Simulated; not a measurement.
**Zn15HgF32: course of a relaxation**

The calculation used DFT PBE, scalar-relativistic, plane waves, PAW. Run with 420 eV cutoff, 2×2×2 k-mesh, shifted by half a step, Gaussian smearing of 0.01 eV, collinear spin.

What was changed: Hg on a Zn site (Wyckoff letter a), charge -1, atoms relaxed at the host's cell.

Spin-orbit coupling is left out, which matters for the bands and energies of heavy elements.

In a supercell of 48 atoms the defect feels its periodic images.

Command:

```bash
dft run input.yaml --threads 4 --pin off --max-ram 6144MiB --backend cpu --events-out ev --progress --plain --runs-dir out
```

Input:

```yaml
crystal:
  lattice:
    - [-4.7998656162, -4.7998656162, 6.3509535801]
    - [-4.7998656162, 4.7998656162, -6.3509535801]
    - [4.7998656162, -4.7998656162, -6.3509535801]
  atoms:
    - { symbol: Hg, position: [0.0, 0.375, 0.875], spin: 0.143 }
    - { symbol: Zn, position: [0.0, 0.1193762351, 0.6193762351] }
    - { symbol: Zn, position: [0.0, 0.875, 0.375] }
    - { symbol: Zn, position: [0.0, 0.6306237649, 0.1306237649] }
    - { symbol: Zn, position: [0.5, 0.375, 0.375] }
    - { symbol: Zn, position: [0.5, 0.125, 0.125] }
    - { symbol: Zn, position: [0.5, 0.875, 0.875] }
    - { symbol: Zn, position: [0.5, 0.625, 0.625] }
    - { symbol: Zn, position: [0.4957928477, 0.2490727023, 0.7490727023] }
    - { symbol: Zn, position: [0.4957928477, -0.0032798546, 0.4967201454] }
    - { symbol: Zn, position: [0.5042071523, 0.7532798546, 0.2532798546] }
    - { symbol: Zn, position: [0.5042071523, 0.5009272977, 0.0009272977] }
    - { symbol: Zn, position: [0.0, 0.2455148938, 0.2577566127] }
    - { symbol: Zn, position: [0.0, -0.0077566127, 0.0044851062] }
    - { symbol: Zn, position: [0.0, 0.7577566127, 0.7455148938] }
    - { symbol: Zn, position: [0.0, 0.5044851062, 0.4922433873] }
    - { symbol: F, position: [0.7919858117, 0.4127252724, 0.9127252724], spin: 0.143 }
    - { symbol: F, position: [0.7919858117, 0.1292605394, 0.6292605394], spin: 0.143 }
    - { symbol: F, position: [0.80264771, 0.8993032354, 0.3993032354] }
    - { symbol: F, position: [0.80264771, 0.6533444746, 0.1533444746] }
    - { symbol: F, position: [0.3044829193, 0.3991852137, 0.4047755634] }
    - { symbol: F, position: [0.3044829193, 0.149707356, 0.1552977057] }
    - { symbol: F, position: [0.3044829193, 0.9047755634, 0.8991852137] }
    - { symbol: F, position: [0.3044829193, 0.6552977057, 0.649707356] }
    - { symbol: F, position: [1.0, 0.2088272207, 0.0411727793], spin: 0.143 }
    - { symbol: F, position: [1.0, 0.9742133272, 0.7789479687] }
    - { symbol: F, position: [1.0, 0.7276749604, 0.5223250396] }
    - { symbol: F, position: [1.0, 0.4710520313, 0.2757866728] }
    - { symbol: F, position: [0.5082710599, 0.2263894419, 0.531881618] }
    - { symbol: F, position: [0.5, 0.9743859788, 0.2756140212] }
    - { symbol: F, position: [0.4917289401, 0.718118382, 0.0236105581] }
    - { symbol: F, position: [0.5, 0.4743859788, 0.7756140212] }
    - { symbol: F, position: [0.2080141883, 0.6207394606, 0.1207394606], spin: 0.143 }
    - { symbol: F, position: [0.2080141883, 0.3372747276, 0.8372747276], spin: 0.143 }
    - { symbol: F, position: [0.19735229, 0.0966555254, 0.5966555254] }
    - { symbol: F, position: [0.19735229, 0.8506967646, 0.3506967646] }
    - { symbol: F, position: [0.6955170807, 0.600292644, 0.5947022943] }
    - { symbol: F, position: [0.6955170807, 0.3508147863, 0.3452244366] }
    - { symbol: F, position: [0.6955170807, 0.0947022943, 0.100292644] }
    - { symbol: F, position: [0.6955170807, 0.8452244366, 0.8508147863] }
    - { symbol: F, position: [1.0, 0.5411727793, 0.7088272207], spin: 0.143 }
    - { symbol: F, position: [1.0, 0.2789479687, 0.4742133272] }
    - { symbol: F, position: [1.0, 0.0223250396, 0.2276749604] }
    - { symbol: F, position: [1.0, 0.7757866728, 0.9710520313] }
    - { symbol: F, position: [0.4917289401, 0.5236105581, 0.218118382] }
    - { symbol: F, position: [0.5, 0.2756140212, 0.9743859788] }
    - { symbol: F, position: [0.5082710599, 0.031881618, 0.7263894419] }
    - { symbol: F, position: [0.5, 0.7756140212, 0.4743859788] }
  host:
    lattice:
      - [4.7998656162, 0.0, 0.0]
      - [0.0, 4.7998656162, 0.0]
      - [0.0, 0.0, 3.17547679]
    atoms:
      - { symbol: Zn, position: [0.5, 0.5, 0.5] }
      - { symbol: Zn, position: [0.0, 0.0, 0.0] }
      - { symbol: F, position: [0.695624483, 0.695624483, 0.0] }
      - { symbol: F, position: [0.804375517, 0.195624483, 0.5] }
      - { symbol: F, position: [0.304375517, 0.304375517, 0.0] }
      - { symbol: F, position: [0.195624483, 0.804375517, 0.5] }
total_charge: -1
basis:
  ecutwfc: 420
  xc_grid: 2
kpoints:
  mp_grid: { grid: [2, 2, 2], shift: [0.5, 0.5, 0.5] }
hamiltonian:
  xc: pbe
scf:
  occupations: { method: gaussian, width: 0.01 }
output:
  forces: true
  stress: false
  eigenvalues: true
  populations: true
  charged_corrections:
    defect_position: [0.0, 0.375, 0.875]
    epsilon: [[9.3096, 0.0, 0.0], [0.0, 9.3096, 0.0], [0.0, 0.0, 7.1905]]
magnetization:
  spin_polarized: true
relax:
  adjacent_minimum: "off"
  f_tol: 0.025
  max_steps: 45
```

F is the free energy.

Steps:

```
step F − F(1) (eV) largest force component (eV/Å)
   1         0.0000                           0.450
   2        -0.1110                           0.346
   3        -0.1912                           0.069
   4        -0.1948                           0.032
   5        -0.1953                           0.007
```

Relaxed structure:

```cif
data_structure
_symmetry_space_group_name_H-M 'P 1'
_symmetry_Int_Tables_number 1
_cell_length_a 9.2958
_cell_length_b 9.2958
_cell_length_c 9.2958
_cell_angle_alpha 93.811
_cell_angle_beta 117.825
_cell_angle_gamma 117.825
_cell_volume 585.27
loop_
_atom_site_label
_atom_site_type_symbol
_atom_site_fract_x
_atom_site_fract_y
_atom_site_fract_z
_atom_site_occupancy
Hg1 Hg 0.00000 0.37500 0.87500 1
Zn1 Zn 0.00000 0.12118 0.62118 1
Zn2 Zn 0.00000 0.87500 0.37500 1
Zn3 Zn 0.00000 0.62882 0.12882 1
Zn4 Zn 0.50000 0.37500 0.37500 1
Zn5 Zn 0.50000 0.12500 0.12500 1
Zn6 Zn 0.50000 0.87500 0.87500 1
Zn7 Zn 0.50000 0.62500 0.62500 1
Zn8 Zn 0.49465 0.24890 0.74890 1
Zn9 Zn 0.49465 0.99575 0.49575 1
Zn10 Zn 0.50535 0.75425 0.25425 1
Zn11 Zn 0.50535 0.50110 0.00110 1
Zn12 Zn 0.00000 0.24524 0.25788 1
Zn13 Zn 0.00000 0.99212 0.00476 1
Zn14 Zn 0.00000 0.75788 0.74524 1
Zn15 Zn 0.00000 0.50476 0.49212 1
F1 F 0.78251 0.41509 0.91509 1
F2 F 0.78251 0.11742 0.61742 1
F3 F 0.80219 0.89912 0.39912 1
F4 F 0.80219 0.65307 0.15307 1
F5 F 0.30469 0.39857 0.40528 1
F6 F 0.30469 0.14941 0.15612 1
F7 F 0.30469 0.90528 0.89857 1
F8 F 0.30469 0.65612 0.64941 1
F9 F 0.00000 0.20343 0.04657 1
F10 F 0.00000 0.97289 0.77865 1
F11 F 0.00000 0.73007 0.51993 1
F12 F 0.00000 0.47135 0.27711 1
F13 F 0.50445 0.22511 0.52934 1
F14 F 0.50000 0.97639 0.27361 1
F15 F 0.49555 0.72066 0.02489 1
F16 F 0.50000 0.47639 0.77361 1
F17 F 0.21749 0.63258 0.13258 1
F18 F 0.21749 0.33491 0.83491 1
F19 F 0.19781 0.09693 0.59693 1
F20 F 0.19781 0.85088 0.35088 1
F21 F 0.69531 0.60059 0.59388 1
F22 F 0.69531 0.35143 0.34472 1
F23 F 0.69531 0.09388 0.10059 1
F24 F 0.69531 0.84472 0.85143 1
F25 F 0.00000 0.54657 0.70343 1
F26 F 0.00000 0.27865 0.47289 1
F27 F 0.00000 0.01993 0.23007 1
F28 F 0.00000 0.77711 0.97135 1
F29 F 0.49555 0.52489 0.22066 1
F30 F 0.50000 0.27361 0.97639 1
F31 F 0.50445 0.02934 0.72511 1
F32 F 0.50000 0.77361 0.47639 1
```

The run converged. Time: 2.8 min on 4 threads of Arm Neoverse V1, with other jobs on the host, peak memory 2.9 GiB.